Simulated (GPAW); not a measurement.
Write an ASE script for GPAW 26.7.0 that does the following.

| Quantity | Value |
| --- | --- |
| Task | band structure |
| Functional | BLYP |
| Potentials or basis | PAW data sets generated in the run's folder for this functional |
| Cutoff | 600 eV |
| Basis | pw |
| k mesh | 9 × 9 × 7 |
| Occupations | fermi-dirac, width 0.05 eV |
| Spin | no spin polarisation |
| Eigensolver | davidson |
| Maxiter | 150 |
| Band path | GXMGZRAZ,XR,MA |
| Band points | 80 |

The structure of NbRh lies in NbRh.xyz:

```xyz
2
Lattice="2.8420000000 0.0000000000 0.0000000000 0.0000000000 2.8420000000 0.0000000000 0.0000000000 0.0000000000 3.8090000000" Properties=species:S:1:pos:R:3 pbc="T T T"
Rh     1.4210000000      1.4210000000      1.9045000000
Nb     0.0000000000      0.0000000000      0.0000000000
```

The input as run:

run.py

```python
from ase.dft.bandgap import bandgap
from ase.io import read, write
from ase.units import GPa
from gpaw import GPAW, PW, setup_paths

setup_paths.insert(0, '.')

atoms = read('NbRh.xyz')

calc = GPAW(mode=PW(600),
            xc='BLYP',
            kpts={'size': (9, 9, 7), 'gamma': True},
            occupations={'name': 'fermi-dirac', 'width': 0.05},
            nbands=27,
            convergence={'density': 1e-05, 'energy': 1e-05},
            eigensolver='davidson',
            maxiter=150,
            txt='gpaw.txt')
atoms.calc = calc
energy = atoms.get_potential_energy()
forces = atoms.get_forces()
stress = atoms.get_stress()
calc.write('gs.gpw')
write('result.traj', atoms)
print(f'Energy: {energy:.6f} eV')
print('Forces (eV/A):')
print(forces.round(4))
print('Stress (GPa):', (stress / GPa).round(3))
print('Fermi level:', round(calc.get_fermi_level(), 4), 'eV')
print(f'Gap: {bandgap(calc)[0]:.4f} eV, direct: {bandgap(calc, direct=True)[0]:.4f} eV')

path = atoms.cell.bandpath('GXMGZRAZ,XR,MA', npoints=80, eps=1e-4)
bs_calc = calc.fixed_density(kpts=path, symmetry='off', nbands=39,
                             convergence={'bands': 'CBM+6.0', 'eigenstates': 1e-6}, txt='bands.txt')
bs = bs_calc.band_structure()
bs.write('bs.json')
print(f'Gap on the path: {bandgap(bs_calc)[0]:.4f} eV')
```

Potentials or basis: PAW data sets generated in the run's folder for this functional, pw.

The run is started by

```console
$ gpaw-setup -f BLYP Nb Rh
$ OMP_NUM_THREADS=1 python run.py
```

Results of the run:

| Quantity | Value |
| --- | --- |
| Pressure | 16.7 GPa |
| Band gap along the path | none (metal or under the smearing width) |

Caveat: so large a pressure means that the cell lies far from this level's equilibrium, or that cutoff or potentials fall short.

Wall time 57 s on 1 thread of Arm Neoverse V2, on a shared host, peak memory 0.26 GiB.
